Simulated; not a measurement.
Runs of the program on BiO. Symmetry: R3m, No. 160, trigonal system. The conventional cell has a = 4.000 Å, b = 4.000 Å, c = 9.367 Å, α = 90.00°, β = 90.00°, γ = 120.00°. Around Bi (site symmetry 3m) lie 4 O at 2.41 to 2.44 Å. O (site symmetry 3m) is surrounded by 4 Bi at 2.41 to 2.44 Å. The cell comes from a database or a generator and needn't be the stable form of this composition.

```tsv
task	potentials or basis	cell	cutoff (eV)	basis error allowed	gap on the mesh (eV)	pressure (GPa)	largest force (eV/Å)
band structure	all-electron LAPW, scalar-relativistic	strain_z_fixed_volume = 0	295	0.001 eV/atom	none	-2.9	0.03
band structure	all-electron LAPW, non-relativistic	as given	295	0.001 eV/atom	-	-1.5	(a)
band structure	all-electron LAPW, inner shells corrected to Dirac's equation	as given	295	0.001 eV/atom	none	-2.9	0.03
relaxation of cell and atoms	all-electron LAPW, scalar-relativistic	relaxed	-	0.001 eV/atom	-	0.0	-
relaxation of cell and atoms	all-electron LAPW, scalar-relativistic	relaxed to 20 GPa	-	0.001 eV/atom	-	20.0	-
band structure	all-electron LAPW, scalar-relativistic	as given	295	0.001 eV/atom	none	-2.9	0.03
relaxation of cell and atoms	all-electron LAPW, scalar-relativistic	relaxed to 10 GPa	-	0.001 eV/atom	-	10.0	-
relaxation of cell and atoms	all-electron LAPW, scalar-relativistic	relaxed to 5 GPa	-	0.001 eV/atom	-	5.0	-
band structure	all-electron PAW datasets made for the crystal	as given	280	-	none	-2.9	0.03
relaxation of cell and atoms	all-electron LAPW, scalar-relativistic	relaxed to 30 GPa	-	0.001 eV/atom	-	30.0	-
```

Alike in all rows: level PBEsol; no spin polarisation; k mesh 8 × 8 × 8; smearing fermi-dirac 0.05 eV.

Question: Fill in the values left out.

Answer: (a) 0.06.

Caveats: spin-orbit coupling is left out, which moves the levels of the heavy elements; an odd number of electrons without spin polarisation forces a metal (some runs); a magnetic or distorted state may lie lower (some runs); relativity is left out, which matters for the heavier elements (some runs).

A k mesh can miss the band edges, and the runs leave out spin-orbit coupling on Bi.

A gap of «none» marks a metal or a gap under the smearing width.

The runs don't all hold the same shells in valence.

Wall times with 2 atoms in the input: PBEsol band structure (5 runs), 43 to 76 s each on one thread of Intel Xeon at 2.5 GHz (Skylake/Cascade Lake); PBEsol cell relaxation (5 runs), 5 to 19 min each on one thread of AMD EPYC (Zen 3). Launch command: `dft run input.yaml --threads 1 --pin off --max-ram 3072MiB --backend cpu --events-out ev --progress --plain --runs-dir out`. This isn't a like-for-like benchmark. The hosts were shared with other jobs. The program was a development build.
